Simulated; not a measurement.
# LiHg: a sweep of the smearing

How much do the results for LiHg depend on the smearing?

Program: an electronic-structure code. Level of theory: DFT, PBE, all-electron LAPW, scalar-relativistic. These are calculated values, not measurements.

## 1. The starting structure

It takes space group Pm-3m (No. 221, cubic). Conventional cell: a = 3.287 Å, b = 3.287 Å, c = 3.287 Å, α = 90.00°, β = 90.00°, γ = 90.00°. Around Li (site symmetry m-3m) lie 8 Hg at 2.85 Å. Hg (site symmetry m-3m) has 8 Li at 2.85 Å as nearest neighbours.

Coordinates:

```cif
data_structure
_symmetry_space_group_name_H-M 'Pm-3m'
_symmetry_Int_Tables_number 221
_cell_length_a 3.2870
_cell_length_b 3.2870
_cell_length_c 3.2870
_cell_angle_alpha 90.000
_cell_angle_beta 90.000
_cell_angle_gamma 90.000
_cell_volume 35.51
loop_
_atom_site_label
_atom_site_type_symbol
_atom_site_symmetry_multiplicity
_atom_site_Wyckoff_symbol
_atom_site_fract_x
_atom_site_fract_y
_atom_site_fract_z
_atom_site_occupancy
Li1 Li 1 a 0.00000 0.00000 0.00000 1
Hg1 Hg 1 b 0.50000 0.50000 0.50000 1
```

The file gives the conventional cell by its symmetry; the runs use the cell typed in the input.

The cell comes from a crystallographic database entry that wasn't checked; take it as a given geometry, which may be far from equilibrium.

Atoms are numbered in the order of the input: Li1, Hg2.

## 2. With Gaussian smearing of 0.2 eV

input.yaml reads:

```yaml
crystal:
  lattice:
    - [3.287, 0.0, 0.0]
    - [0.0, 3.287, 0.0]
    - [0.0, 0.0, 3.287]
  atoms:
    - { symbol: Li, position: [0.0, 0.0, 0.0] }
    - { symbol: Hg, position: [0.5, 0.5, 0.5] }
kpoints:
  mp_grid: { grid: [12, 12, 12] }
scf:
  occupations: { method: gaussian, width: 0.2 }
hamiltonian:
  xc: pbe
  pseudopotentials: { kind: all_electron, lapw: { basis_error: 0.001 } }
output:
  forces: true
  stress: true
  eigenvalues: true
```

## 3. With Fermi–Dirac smearing of 0.15 eV

Changes to input.yaml since step 2:

```diff
@@ -11,3 +11,3 @@
 scf:
-  occupations: { method: gaussian, width: 0.2 }
+  occupations: { method: fermi_dirac, width: 0.15 }
 hamiltonian:
```

## 4. With Methfessel–Paxton smearing of 0.2 eV

Changes to input.yaml since step 3:

```diff
@@ -11,3 +11,3 @@
 scf:
-  occupations: { method: fermi_dirac, width: 0.15 }
+  occupations: { method: methfessel_paxton, width: 0.2 }
 hamiltonian:
```

## 5. With Fermi–Dirac smearing of 0.28 eV

Changes to input.yaml since step 4:

```diff
@@ -11,3 +11,3 @@
 scf:
-  occupations: { method: methfessel_paxton, width: 0.2 }
+  occupations: { method: fermi_dirac, width: 0.28 }
 hamiltonian:
```

## 6. With tetrahedron filling

Changes to input.yaml since step 5:

```diff
@@ -11,3 +11,3 @@
 scf:
-  occupations: { method: fermi_dirac, width: 0.28 }
+  occupations: { method: tetrahedron }
 hamiltonian:
```

(Steps that only read results are left out.)

Before running it: what results should come out? Wanted: pressure, lowest to highest.

The runs gave:

| quantity | value |
| --- | --- |
| largest change of energy from «Gaussian smearing of 0.2 eV» (zero smearing) | -1.6 meV/atom (tetrahedron filling) |
| pressure, lowest to highest (LAPW) | 1.66 to 2.02 GPa |

What this shows: Across the runs the energy spans 1.9 meV/atom. The pressure spans 0.36 GPa (LAPW, the tetrahedron run left out, since its derivatives are unreliable). Spin-orbit coupling is left out, though the cell holds Hg; in elements this heavy it can shift bands and gaps by tenths of an eV.

Timing: 5 timed runs behind this (inputs of 2 atoms) took 16 s to 24 min of wall time each (median 16 s), on one thread (processor not recorded). The program was a development build.
